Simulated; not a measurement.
The cell is COD entry 9008833, as deposited and not checked against the literature; nothing was relaxed. The listed cell was then made from it by scaling, straining or moving an atom.

An input for BAs: DFT, PBE, PAW with the program's default frozen-core files, scalar-relativistic.

Command: `dft run input.yaml --threads 1 --pin off --max-ram 3072MiB --backend cpu --events-out ev --progress --plain --runs-dir out` The run took 7.7 s on 1 thread of Intel(R) Xeon(R) Platinum 8488C (Sapphire Rapids) (shared host), peak memory 0.49 GiB.

```yaml
crystal:
  lattice:
    - [-0.04777, 2.364615, 2.364615]
    - [2.364615, -0.04777, 2.364615]
    - [2.364615, 2.364615, -0.04777]
  atoms:
    - { symbol: B, position: [0.0, 0.0, 0.0] }
    - { symbol: As, position: [0.75, 0.75, 0.75] }
kpoints:
  mp_grid: { grid: [15, 15, 15] }
scf:
  occupations: { method: fermi_dirac, width: 0.03 }
hamiltonian:
  xc: pbe
  pseudopotentials: { kind: paw }
output:
  forces: true
  stress: true
  eigenvalues: true
  efg: { contact_densities: true }
```

Set-up and iterations as logged by the program (the results part is left out, to be predicted):

```
Engine: dft
Pseudopotentials: kind: paw
Pseudopotential: B, paw, valence charge 3, recommended cutoff 420 eV (normal)
Pseudopotential: As, paw, valence charge 15, recommended cutoff 420 eV (normal)
Functional definition: PBE
  parameter kappa = 0.804
  parameter beta = 0.06672455060314922
  exchange = pbe_x(kappa = kappa, mu = beta*pi^2/3)
  correlation = pbe_c(beta = beta)
Crystal: 2 atoms, lattice volume = 27.244 Å³
Basis set: ecut = 420 eV, 531 PW (Γ), exchange–correlation on 48×48×48 points (8 copies of the dense FFT grid, shifted against one another)
Bands: 13, of which v1, the nominal top of the filled ones, is band 9 counted from 1 (8 counted from 0)
Symmetry: 6 space group operations
Space group: R3m (ITA 160), of the structure as read, at distance tolerance 3.0e-5 Å
k-points: 344 of 3375 (time reversal used)
Non-local potential: B, projectors of the file, l = 0: 2, l = 1: 2, l = 2: 1
Non-local potential: As, projectors of the file, l = 0: 2, l = 1: 2, l = 2: 3, l = 3: 1
PAW form: soft (Blöchl's): semilocal exchange-correlation on the pseudo side does not see the compensation charge
PAW one-centre angular grid: B, 110 points (default); XC on 64 Gauss nodes
PAW one-centre angular grid: As, 590 points (default); XC on 64 Gauss nodes
Initial density: superposition of atomic densities (neutral atoms: chi_scale 0, normalization atom), corrected by the library's trained network
Initial wavefunctions: pseudopotential atomic-orbital guess
Functional: x = pbe(κ = 0.804, μ = 0.2195149727645171), c = pbe(β = 0.06672455060314922)
SCF iter   1: F=—  HF=-5012.082531 eV  |F-HF|=—  |Δ(HF+E_count)|=         —  Δρ=8.37e-4  dr2=1.11e-4  ethr=1.77e-3  ⟨swp⟩=5.9  Hψ=25463  notcnv=0
SCF iter   2: F=—  HF=-5012.082597 eV  |F-HF|=—  |Δ(HF+E_count)|=   6.59e-5  Δρ=4.60e-4  dr2=3.42e-5  ethr=6.17e-7  ⟨swp⟩=2.9  Hψ=10867  notcnv=0
SCF iter   3: F=—  HF=-5012.082624 eV  |F-HF|=—  |Δ(HF+E_count)|=   2.75e-5  Δρ=2.52e-4  dr2=5.68e-6  ethr=1.90e-7  ⟨swp⟩=2.1  Hψ=7266  notcnv=0
SCF iter   4: F=—  HF=-5012.082648 eV  |F-HF|=—  |Δ(HF+E_count)|=   2.44e-5  Δρ=5.12e-5  dr2=7.58e-7  ethr=3.15e-8  ⟨swp⟩=2.8  Hψ=7557  notcnv=0
iter 5 did not close the SCF: its close was put off for the readings that it lacked (scf_convergence_deferred on its scf_iter line)
SCF iter   5: F=-5012.082649 eV  HF=-5012.082649 eV  |F-HF|=4.24e-8  |Δ(HF+E_count)|=   1.77e-7  Δρ=1.44e-5  dr2=6.37e-8  ethr=4.21e-9  ⟨swp⟩=2.0  Hψ=7510  notcnv=0
SCF iter   6: F=-5012.082649 eV  HF=-5012.082649 eV  |F-HF|=6.35e-9  |Δ(HF+E_count)|=   5.68e-9  Δρ=4.53e-6  dr2=4.85e-9  ethr=3.54e-10  ⟨swp⟩=2.6  Hψ=14763  notcnv=0
```

Q: What pressure will this run report?

A: 3.01 GPa (positive in compression).

Q: How large will the largest force be?

A: 0.294 eV/Å.
